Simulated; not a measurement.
# PbSe: the effect of functional

Slab: PbSe, a slab with vacuum.

```
Pb Se
1.0
     4.47299    0.00000    0.00000
    -0.01045    4.47298    0.00000
    -2.23127   -2.23649   12.15872
Pb Se
2 2
Cartesian
  2.2206 2.2279 7.5195
  -0.0257 0.0386 4.6492
  -0.1087 0.0517 7.5772
  2.2101 2.2853 4.5956
```

The cell isn't the ideal one: volume scaled by 1.04.

Alike in all runs:

| Item | Value |
| --- | --- |
| Program | unnamed code |
| Task | single point |
| Potentials or basis | all-electron LAPW, scalar-relativistic |
| Basis error allowed | 0.002 eV/atom |
| k mesh | 6 × 6 × 3 |
| Occupations | fermi-dirac, width 0.05 eV |
| Spin | no spin polarisation |

```csv
functional,cutoff,gap on the mesh (eV),largest force (eV/Å)
LDA,195 eV (chosen from the basis error),1.46,0.73
PBEsol,195 eV (chosen from the basis error),1.51,0.62
r2SCAN,194 eV (chosen from the basis error),?,?
```

What does the run with functional r2SCAN give?

gap on the mesh 1.88 eV; largest force 0.53 eV/Å.

Caveats: spin-orbit coupling is left out, which as a rule narrows the gap of such compounds by several tenths of an eV.

A k mesh can miss the band edges.

Wall-clock times with 4 atoms in the input: LDA single point, 2.8 min; PBEsol single point, 3 min; r2SCAN single point, 3.2 min. They ran on 2 threads of Arm Neoverse V1. Each time covers all that its run computed. The hosts were shared, so the times are rough. The program was a development build.
